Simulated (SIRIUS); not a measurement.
Crystal: HfSeS.

```xyz
3
Lattice="3.7020 0.0000 0.0000 -1.8510 3.2061 0.0000 0.0000 0.0000 6.2832" Properties=species:S:1:pos:R:3 pbc="T T T"
Hf    0.0000    0.0000    6.2085
Se    0.0000    2.1374    1.5236
S     1.8510    1.0687    4.8342
```

The cell comes from a database or a generator and needn't be the stable form of this composition.

Base run:

* Program: SIRIUS 7.12.0
* Functional: PBEsol
* Potentials or basis: all-electron FP-LAPW
* Cutoff: 183 eV
* Basis: apw+lo standard
* k mesh: 8 × 8 × 5
* Occupations: fermi-dirac, width 0.05 eV
* Spin: no spin polarisation

Its results: band gap on the k mesh 0.72 eV, indirect (least direct gap 1.55 eV); largest force 0.080 eV/Å.

Task: The run is repeated on the same cell with these changes: functional from PBEsol to LDA. What comes out?

Result: Band gap on the k mesh 0.66 eV, indirect (least direct gap 1.47 eV); largest force 0.229 eV/Å.

Caveats: spin-orbit coupling is left out, which moves the levels of the heavy elements.

Wall-clock times with 3 atoms in the input: LDA band structure, 4.6 min; PBEsol band structure, 4.9 min. They ran on one thread of Arm Neoverse V2. This isn't a like-for-like benchmark. The hosts were shared with other jobs, which can slow a run.
